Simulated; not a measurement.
## Al2O3: opening a crack plane

Al2O3, Cmc2_1, a = 9.669 Å, b = 5.511 Å, c = 4.930 Å. This isn't the usual stable structure of the compound. The program: r2SCAN, PAW, 500 eV, Γ-centred 5×5×3 mesh on 20 atoms, Gaussian smearing 0.05 eV; no spin polarisation. One cut on (001) per cell of 20 atoms is opened rigidly by x, between planes of O and Al+O that stand 1.70 Å apart; y is the energy per area (26.642 Å², 1 eV/Å² = 16.02 J/m²).

| x (Å) | y (J/m²) |
| --- | --- |
| 0.00 | 0.000 |
| 0.25 | 0.450 |
| 0.50 | 1.311 |
| 0.75 | 2.226 |
| 1.00 | 3.073 |
| 1.50 | ? |
| 2.00 | 5.218 |
| 3.00 | 5.728 |
| 4.50 | 5.928 |
| 6.00 | 6.008 |

Problem. Fit the universal binding curve y = W[1 − (1 + x/l) e^(−x/l)] to the other rows, give the peak stress, and predict the missing value.

Solution. Least squares gives W = 5.98 J/m² and l = 0.574 Å. The stress dy/dx peaks at x = l with W/(e l) = 38.3 GPa, for rigid faces. At x = 1.50: x/l = 2.613, y = 4.396 J/m². The run gave 4.448 J/m², so the fit is 0.052 J/m² too low, within twice the rms miss on the fitted rows (0.036 J/m²).

Cost: 12 runs of about 25 core-minutes in all, on Arm Neoverse V1 (shared hosts).